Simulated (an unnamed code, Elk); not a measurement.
Files that Elk wrote for RbH, in atomic units. All numbers below come from DFT, PBE, all-electron APW+lo, Dirac cores, scalar-relativistic bands in Elk 11.2.3 with local patches.

```xyz
2
Lattice="0.0000 3.0185 3.0185 3.0185 0.0000 3.0185 3.0185 3.0185 0.0000" Properties=species:S:1:pos:R:3 pbc="T T T"
Rb    0.0000    0.0000    0.0000
H     3.0185    3.0185    3.0185
```

The cell is COD entry 9008709, as deposited and not checked against the literature; nothing was relaxed.

Sampling and basis: a Γ-centred 7×7×7 k mesh, Fermi–Dirac smearing of 0.0136 eV, R·Kmax = 8 on the mean sphere radius, lmax = 10, no spin polarisation; local orbitals for empty d or f shells were added to the species files; the unnamed code's LAPW agrees with Elk's plain run of this crystal within 0.15 eV in the gap (where the two part, Elk's levels and gaps are left out).

LINENGY.OUT

```
Species : 1 (Rb), atom : 1
 APW functions :
  l = 0, energy derivative = 0 :   0.1500000000    
  l = 1, energy derivative = 0 :   0.1500000000    
  l = 2, energy derivative = 0 :   0.1500000000    
  l = 3, energy derivative = 0 :   0.1500000000    
  l = 4, energy derivative = 0 :   0.1500000000    
  l = 5, energy derivative = 0 :   0.1500000000    
  l = 6, energy derivative = 0 :   0.1500000000    
  l = 7, energy derivative = 0 :   0.1500000000    
  l = 8, energy derivative = 0 :   0.1500000000    
  l = 9, energy derivative = 0 :   0.1500000000    
  l = 10, energy derivative = 0 :   0.1500000000    
 local-orbital functions :
  l.o. = 1, l = 0, energy derivative = 0 :   0.1500000000    
  l.o. = 1, l = 0, energy derivative = 1 :   0.1500000000    
  l.o. = 2, l = 1, energy derivative = 0 :   0.1500000000    
  l.o. = 2, l = 1, energy derivative = 1 :   0.1500000000    
  l.o. = 3, l = 0, energy derivative = 0 :   0.1500000000    
  l.o. = 3, l = 0, energy derivative = 0 :  -0.9089433513    
  l.o. = 4, l = 1, energy derivative = 0 :   0.1500000000    
  l.o. = 4, l = 1, energy derivative = 0 :  -0.2827107043    
  l.o. = 5, l = 2, energy derivative = 0 :   0.3000000000    
  l.o. = 5, l = 2, energy derivative = 1 :   0.3000000000    
Species : 2 (H), atom : 1
 APW functions :
  l = 0, energy derivative = 0 :   0.1500000000    
  l = 1, energy derivative = 0 :   0.1500000000    
  l = 2, energy derivative = 0 :   0.1500000000    
  l = 3, energy derivative = 0 :   0.1500000000    
  l = 4, energy derivative = 0 :   0.1500000000    
  l = 5, energy derivative = 0 :   0.1500000000    
  l = 6, energy derivative = 0 :   0.1500000000    
  l = 7, energy derivative = 0 :   0.1500000000    
  l = 8, energy derivative = 0 :   0.1500000000    
  l = 9, energy derivative = 0 :   0.1500000000    
  l = 10, energy derivative = 0 :   0.1500000000    
 local-orbital functions :
  l.o. = 1, l = 0, energy derivative = 0 :   0.1500000000    
  l.o. = 1, l = 0, energy derivative = 1 :   0.1500000000    
  l.o. = 2, l = 1, energy derivative = 0 :   0.1500000000    
  l.o. = 2, l = 1, energy derivative = 1 :   0.1500000000    
  l.o. = 3, l = 0, energy derivative = 0 :   0.1500000000    
  l.o. = 3, l = 0, energy derivative = 1 :   0.1500000000    
  l.o. = 3, l = 0, energy derivative = 2 :   0.1500000000    
  l.o. = 4, l = 1, energy derivative = 0 :   0.1500000000    
  l.o. = 4, l = 1, energy derivative = 1 :   0.1500000000    
  l.o. = 4, l = 1, energy derivative = 2 :   0.1500000000
```

EVALCORE.OUT

```
Species :    1 (Rb), atom :    1
 n =  1, l =  0, k =  1 :   -552.0205612    
 n =  2, l =  0, k =  1 :   -73.50921791    
 n =  2, l =  1, k =  1 :   -66.64698780    
 n =  2, l =  1, k =  2 :   -64.41316288    
 n =  3, l =  0, k =  1 :   -10.69301421    
 n =  3, l =  1, k =  1 :   -8.234734007    
 n =  3, l =  1, k =  2 :   -7.899196938    
 n =  3, l =  2, k =  2 :   -3.599430038    
 n =  3, l =  2, k =  3 :   -3.542471058    
Species :    2 (H), atom :    1
```

(1) The reference level, the valence-band top, lies at 0.03936 Ha. How far below it, in eV, is the 3d5/2 level of the first atom?

## Answers

(1) 97.47 eV.

Wall-clock with 2 atoms in the input: unnamed code, 4.5 s on one thread of Intel Xeon Platinum 8488C (Sapphire Rapids). Time covers all that its run computed. The hosts were shared, and the unnamed code was a development build.
